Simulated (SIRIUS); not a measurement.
Wanted: the native input for a SIRIUS 7.10.0 run.

| Property | Result |
| --- | --- |
| Task | single point |
| Functional | PBE |
| Potentials or basis | JTH 2.0 PBE (PAW) |
| Cutoff | 557 eV |
| Density cutoff | 5442 eV |
| k mesh | 7 × 10 × 10 |
| Occupations | fermi-dirac, width 0.05 eV |
| Spin | no spin polarisation |
| Libxc names | ["XC_GGA_X_PBE", "XC_GGA_C_PBE"] |
| Energy tol | 1e-08 Ha |
| Density tol | 1e-06 |
| Mixer | anderson |
| Mixing beta | 0.7 |
| Max scf | 100 |

Crystal: TiSi.

```xyz
2
Lattice="3.7989 0.0000 0.0000 0.0000 1.8067 2.1395 0.0000 -1.8067 2.1395" Properties=species:S:1:pos:R:3 pbc="T T T"
Ti    0.0000    0.0000    0.1919
Si    1.8995    0.0000    2.3819
```

The cell comes from a database or a generator and needn't be the stable form of this composition.

One way to write it, as run:

sirius.json

```json
{
  "control": {
    "processing_unit": "cpu",
    "verbosity": 2,
    "num_bands_to_print": 15,
    "print_forces": true,
    "print_stress": true
  },
  "parameters": {
    "electronic_structure_method": "pseudopotential",
    "xc_functionals": ["XC_GGA_X_PBE", "XC_GGA_C_PBE"],
    "gk_cutoff": 6.4,
    "pw_cutoff": 20.0,
    "ngridk": [7, 10, 10],
    "shiftk": [0, 0, 0],
    "smearing": "fermi_dirac",
    "smearing_width": 0.0018374661,
    "num_bands": 15,
    "num_mag_dims": 0,
    "num_dft_iter": 100,
    "energy_tol": 1e-08,
    "density_tol": 1e-06
  },
  "iterative_solver": {
    "type": "davidson",
    "min_tolerance": 1e-09,
    "tolerance_scale": [0.1, 0.25]
  },
  "mixer": {
    "type": "anderson",
    "beta": 0.7,
    "max_history": 8
  },
  "settings": {
    "tol_ne": 1e-10
  },
  "unit_cell": {
    "lattice_vectors": [
      [1.0, 0.0, 0.0],
      [0.0, 0.475578113841, 0.563177078713],
      [0.0, -0.475578113841, 0.563177078713]
    ],
    "lattice_vectors_scale": 7.1789731714,
    "atom_coordinate_units": "lattice",
    "atom_types": ["Ti", "Si"],
    "atom_files": {
      "Si": "Si.json",
      "Ti": "Ti.json"
    },
    "atoms": {
      "Ti": [
        [0.0, 0.044836, 0.044836]
      ],
      "Si": [
        [0.5, 0.556664, 0.556664]
      ]
    }
  }
}
```

Potentials or basis: JTH 2.0 PBE (PAW).

Run with:

```sh
$ upf_to_json Si.GGA_PBE-JTH.UPF
$ upf_to_json Ti.GGA_PBE-JTH.UPF
$ OMP_NUM_THREADS=1 sirius.scf --input=sirius.json --output=out.json --task=0
```

Results of the run:

```json
{"Pressure": "0.3 GPa", "Largest force": "0.046 eV/Å", "Band gap on the k mesh": "none (metal or under the smearing width)"}
```

Wall time 61 s on 1 thread of Arm Neoverse V2, with other jobs on the host, peak memory 0.43 GiB.
